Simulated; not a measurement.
Level of theory: DFT LDA, scalar-relativistic, plane waves, PAW.

Structure of ScF3:

```
CELL_PARAMETERS angstrom
3.97298 0.00000 0.00000
0.00000 3.97298 0.00000
0.00000 0.00000 3.97298
ATOMIC_POSITIONS crystal
Sc 0.00000 0.00000 0.00000
F 0.50000 0.00000 0.00000
F 0.00000 0.50000 0.00000
F 0.00000 0.00000 0.50000
```

Cutoff 420 eV; k points 6×6×6 on the computed 4-atom cell (Γ-centred); Gaussian smearing, width 0.02 eV; no spin polarisation.

Levels along Γ–X–M–Γ–R–X | R–M, in eV from a zero inside the gap, sorted by energy at each point. Points in fractions of the primitive reciprocal vectors: Γ (0.000 0.000 0.000), X (0.000 0.500 0.000), M (0.500 0.500 0.000), R (0.500 0.500 0.500).
```
point k (1/Å, with 2π) band 13  band 14  band 15  band 16  band 17  band 18  band 19
    Γ             0.000    -3.80    -3.72    -3.72    -3.72     3.18     3.18     3.18
    -             0.113    -3.80    -3.79    -3.73    -3.73     3.18     3.23     3.23
    -             0.226    -3.88    -3.82    -3.74    -3.74     3.19     3.37     3.37
    -             0.339    -3.99    -3.85    -3.74    -3.74     3.20     3.56     3.56
    -             0.452    -4.12    -3.88    -3.74    -3.74     3.21     3.78     3.78
    -             0.565    -4.25    -3.91    -3.74    -3.74     3.22     3.97     3.97
    -             0.678    -4.36    -3.92    -3.74    -3.74     3.22     4.11     4.11
    X             0.791    -4.41    -3.93    -3.74    -3.74     3.23     4.16     4.16
    -             0.904    -4.30    -3.86    -3.79    -3.77     3.27     4.16     4.19
    -             1.017    -4.24    -3.89    -3.84    -3.70     3.41     4.16     4.28
    -             1.130    -4.22    -3.99    -3.95    -3.53     3.60     4.17     4.42
    -             1.243    -4.20    -4.08    -4.07    -3.38     3.82     4.18     4.59
    -             1.356    -4.20    -4.19    -4.14    -3.27     4.01     4.19     4.73
    -             1.468    -4.31    -4.19    -4.17    -3.21     4.15     4.19     4.84
    M             1.581    -4.39    -4.19    -4.19    -3.19     4.20     4.20     4.88
    -             1.741    -4.28    -4.18    -4.17    -3.23     4.14     4.15     4.80
    -             1.901    -4.15    -4.15    -4.14    -3.34     4.00     4.01     4.58
    -             2.061    -4.11    -4.08    -4.02    -3.48     3.79     3.81     4.26
    -             2.220    -4.03    -3.99    -3.90    -3.62     3.56     3.59     3.89
    -             2.380    -3.92    -3.89    -3.81    -3.73     3.37     3.38     3.53
    -             2.540    -3.80    -3.80    -3.77    -3.75     3.23     3.23     3.28
    Γ             2.700    -3.80    -3.72    -3.72    -3.72     3.18     3.18     3.18
    -             2.895    -3.87    -3.77    -3.77    -3.77     3.27     3.28     3.28
    -             3.091    -4.20    -3.78    -3.78    -3.69     3.52     3.55     3.55
    -             3.287    -4.60    -3.70    -3.70    -3.57     3.87     3.92     3.92
    -             3.482    -4.99    -3.54    -3.54    -3.43     4.25     4.30     4.30
    -             3.678    -5.31    -3.37    -3.37    -3.30     4.59     4.63     4.63
    -             3.874    -5.52    -3.23    -3.23    -3.21     4.84     4.85     4.85
    R             4.069    -5.59    -3.18    -3.18    -3.18     4.93     4.93     4.93
    -             4.229    -5.52    -3.23    -3.21    -3.20     4.85     4.88     4.89
    -             4.389    -5.33    -3.35    -3.30    -3.25     4.63     4.76     4.78
    -             4.549    -5.01    -3.50    -3.44    -3.34     4.30     4.59     4.63
    -             4.708    -4.61    -3.66    -3.64    -3.47     3.93     4.42     4.46
    -             4.868    -4.19    -3.89    -3.75    -3.63     3.58     4.28     4.30
    -             5.028    -4.16    -3.87    -3.82    -3.76     3.32     4.19     4.19
    X             5.188    -4.41    -3.93    -3.74    -3.74     3.23     4.16     4.16
    R             5.188    -5.59    -3.18    -3.18    -3.18     4.93     4.93     4.93
    -             5.301    -5.55    -3.20    -3.20    -3.18     4.89     4.89     4.93
    -             5.414    -5.46    -3.27    -3.27    -3.18     4.78     4.78     4.92
    -             5.527    -5.30    -3.39    -3.39    -3.18     4.63     4.63     4.91
    -             5.639    -5.09    -3.55    -3.55    -3.18     4.46     4.46     4.89
    -             5.752    -4.83    -3.76    -3.76    -3.19     4.32     4.32     4.88
    -             5.865    -4.55    -4.00    -4.00    -3.19     4.23     4.23     4.88
    M             5.978    -4.39    -4.19    -4.19    -3.19     4.20     4.20     4.88
```

Run time: a run of the LDA single point behind this (4 atoms in its input) took 18 s of wall time on one thread of Intel Xeon 6975P-C (Granite Rapids), with a peak memory of 0.36 GiB. Launch command: `dft run input.yaml --threads 1 --pin off --max-ram 2560MiB --backend cpu --events-out ev --progress --plain --runs-dir out`. The host was shared, and the program was a development build.
